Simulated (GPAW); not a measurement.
Set up this calculation in GPAW 26.7.0, as an ASE script.

| Property | Result |
| --- | --- |
| Task | equation of state |
| Functional | PBE |
| Potentials or basis | GPAW PAW data sets (gpaw-data 1.2.1) |
| Cutoff | 600 eV |
| Basis | pw |
| k mesh | 7 × 7 × 7 |
| Occupations | fermi-dirac, width 0.05 eV |
| Spin | no spin polarisation |
| Maxiter | 150 |
| Eos scales | [0.94, 0.96, 0.98, 1.0, 1.02, 1.04, 1.06] |

The structure of InTe lies in InTe.xyz:

```xyz
2
Lattice="3.8823560000 0.0000000000 0.0000000000 0.0000000000 3.8823560000 0.0000000000 0.0000000000 0.0000000000 3.8823560000" Properties=species:S:1:pos:R:3 pbc="T T T"
Te     1.9411780000      1.9411780000      1.9411780000
In     0.0000000000      0.0000000000      0.0000000000
```

The cell comes from a database or a generator and needn't be the stable form of this composition.

The input as run:

run.py

```python
from ase.eos import EquationOfState
from ase.io import Trajectory, read
from ase.units import GPa
from gpaw import GPAW, PW

atoms = read('InTe.xyz')

traj = Trajectory('eos.traj', 'w')
volumes, energies = [], []
for x in [0.94, 0.96, 0.98, 1.0, 1.02, 1.04, 1.06]:
    a = atoms.copy()
    a.set_cell(atoms.cell * x**(1 / 3), scale_atoms=True)
    calc = GPAW(mode=PW(600),
                xc='PBE',
                kpts={'size': (7, 7, 7), 'gamma': True},
                occupations={'name': 'fermi-dirac', 'width': 0.05},
                nbands=18,
                convergence={'density': 1e-05, 'energy': 1e-05},
                maxiter=150,
                txt=f'eos-{x:.2f}.txt')
    a.calc = calc
    energies.append(a.get_potential_energy(force_consistent=True))
    volumes.append(a.get_volume())
    p = -a.get_stress()[:3].mean() / GPa
    calc.write(f'eos-{x:.2f}.gpw')
    traj.write(a)
    print(f'{x:.2f} {volumes[-1]:10.4f} A^3 {energies[-1]:14.6f} eV {p:9.3f} GPa', flush=True)

v0, e0, B = EquationOfState(volumes, energies, eos='birchmurnaghan').fit()
print(f'V0 = {v0:.4f} A^3, E0 = {e0:.6f} eV, B0 = {B / GPa:.2f} GPa')
```

Potentials or basis: GPAW PAW data sets (gpaw-data 1.2.1), pw.

Run with:

```sh
$ OMP_NUM_THREADS=1 python run.py
```

It gave:

```
Equilibrium volume : 29.12 Å³/atom (rough: see the caveat)
Bulk modulus       : 35 GPa (rough)
```

Caveat: the fit is doubtful: noisy points or a state that changes with volume.

Run time: 51 s on 1 thread of INTEL(R) XEON(R) PLATINUM 8581C CPU @ 2.30GHz (Emerald Rapids), on a shared host, peak memory 0.21 GiB.
